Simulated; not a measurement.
**GeSb2Te4 (I-4m2), a vibration from a frozen displacement**

Theory: DFT PBEsol, scalar-relativistic, plane waves, PAW. Settings: plane waves to 420 eV, k-mesh 10×10×10 (Γ-centred), Gaussian smearing 0.15 eV. Spin–orbit coupling is left out, which matters for the heavy elements here. No spin polarisation. Energies are free energies at this smearing, counted from the undisturbed cell; pressure is positive in compression.

The undisturbed cell (relaxed at this level; it needn't be the usual structure):

```
Ge Sb Te
1.0
    -3.00696    3.00696    5.94356
     3.00696   -3.00696    5.94356
     3.00696    3.00696   -5.94356
Ge Sb Te
1 2 4
Direct
  0.00000 0.00000 0.00000
  0.50000 0.50000 0.00000
  0.25000 0.75000 0.50000
  0.50650 0.00650 0.50000
  0.24522 0.24522 0.00000
  0.99350 0.49350 0.50000
  0.75478 0.75478 0.00000
```

Every Te atom is moved by x along the Cartesian unit vector (0.000, -1.000, -0.026); the cell and all other atoms stay fixed. The cell's volume is 214.96 Å³; the moved atoms weigh 510.400 u together and the others 316.150 u.

| x (Å) | ΔE (meV/cell) | total force on the moved atoms along the move (eV/Å) | pressure (GPa) |
| --- | --- | --- | --- |
| -0.1000 | -8.11 | -0.1079 | 0.2033 |
| -0.0750 | -5.23 | -0.1165 | 0.1275 |
| -0.0500 | -2.54 | -0.0947 | 0.0736 |
| 0.0000 | 0.00 | 0.0000 | 0.0306 |
| 0.0250 | -0.67 | 0.0525 | 0.0413 |
| 0.0750 | -5.24 | 0.1169 | 0.1275 |
| 0.1000 | -8.14 | 0.1087 | 0.2034 |

Q: What frequency belongs to this motion?

A: The force constant is k = −dF/dx = -2.032 eV/Å², from the parabola through x = -0.0500, 0 and 0.0250. In every cell the moved atoms swing against the rest, so the mass is μ = m₁m₂/(m₁ + m₂) = 195.225 u, and ν̃ = 521.5 cm⁻¹ × √(|k|/μ) = 53i cm⁻¹. The pattern needn't be a normal mode: ν̃² is then a weighted mean of the squared nonzero frequencies at the zone centre of this cell, so it lies between the lowest and the highest of them, and at least one of them is imaginary.

Q: Where does the displacement stop?

A: Not within the scan: the energy still falls at its end, so along this line the minimum lies further out.

In a metal these slopes depend on the k mesh and the smearing.

The undisturbed arrangement is a saddle point for shifting Te against the cations: the energy falls in both directions, and the outward force grows up to 0.0750 Å but is weaker at 0.1000 Å, where higher-order repulsion begins to check the instability. The structure is a rocksalt-like framework with ordered cation vacancies, and the shift runs almost along one of its bond axes. There, Te p orbitals share too few electrons for a full two-centre bond on either side, so a Peierls-like alternation of short and long bonds probably lowers the energy, helped by cation s–p mixing once the site loses its symmetry. This is the same tendency that drives the polar distortion of GeTe.

The pressure rises from 0.0306 to 0.2034 GPa over the scan, so the distorted lattice pushes outward. Letting the cell expand should therefore favour the off-centre state further. A single line doesn't settle whether the atoms prefer this axis or a body diagonal, as in GeTe.

Run times: 7 of the runs behind this (PBEsol single point; inputs of 7 atoms) needed 41 to 78 s of wall time each (median 75 s), on 2 threads of Intel Xeon 6975P-C (Granite Rapids). Launch command: `dft run input.yaml --threads 2 --pin off --max-ram 5120MiB --backend cpu --events-out ev --progress --plain --runs-dir out`. The hosts were shared with other jobs. The program was a development build.
